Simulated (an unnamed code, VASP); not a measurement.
# BP: VASP beside the unnamed code

```
CELL_PARAMETERS angstrom
3.18832 0.00000 0.02391
-1.59416 2.76116 -0.01196
0.03968 0.00000 5.29007
ATOMIC_POSITIONS crystal
B 0.66667 0.33333 0.50041
B 0.33333 0.66667 0.00041
P 0.66667 0.33333 0.87459
P 0.33333 0.66667 0.37459
```

Change from the starting cell: strain +0.0150 x Voigt [0, 0, 0, 0, 1, 0], atoms carried along.

Alike in both runs: task single point; functional LDA; k mesh 12 × 12 × 6; occupations gaussian, width 0.05 eV; no spin polarisation.

```csv
,VASP,unnamed code
version,VASP 6.6.1,unnamed code
potentials or method,"VASP PAW LDA potentials, release 64 (B, P)","scalar-relativistic, plane waves, PAW"
plane-wave cutoff (eV),520,420
valence electrons in the cell,16,16
```

|  | VASP | unnamed code | unnamed code less VASP |
| --- | --- | --- | --- |
| gap on the k mesh at the Fermi level (eV) | 0.90 | 0.91 | +0.006 |
| least direct gap on the mesh (eV) | 2.71 | 2.71 | 0.000 |
| pressure (GPa) | -4.8 | -4.7 | +0.10 |
| largest component of the traceless stress (GPa) | 2.19 | 2.19 | +0.001 |
| rms of the force components (eV/Å) | 0.047 | 0.048 | +0.0004 |

Atom by atom the forces differ by 0.001 eV/Å (rms over components).

A k mesh can miss the band edges.

Time and hardware:

- unnamed code: 7.4 s of wall time on 1 thread (processor not recorded), started by `dft run input.yaml --threads 1 --pin off --max-ram 1228MiB --backend cpu --events-out ev --progress --plain --runs-dir out`.

Each run was timed once on a shared host, so it is rough. A time includes anything else that the run computed. The unnamed code was a development build.
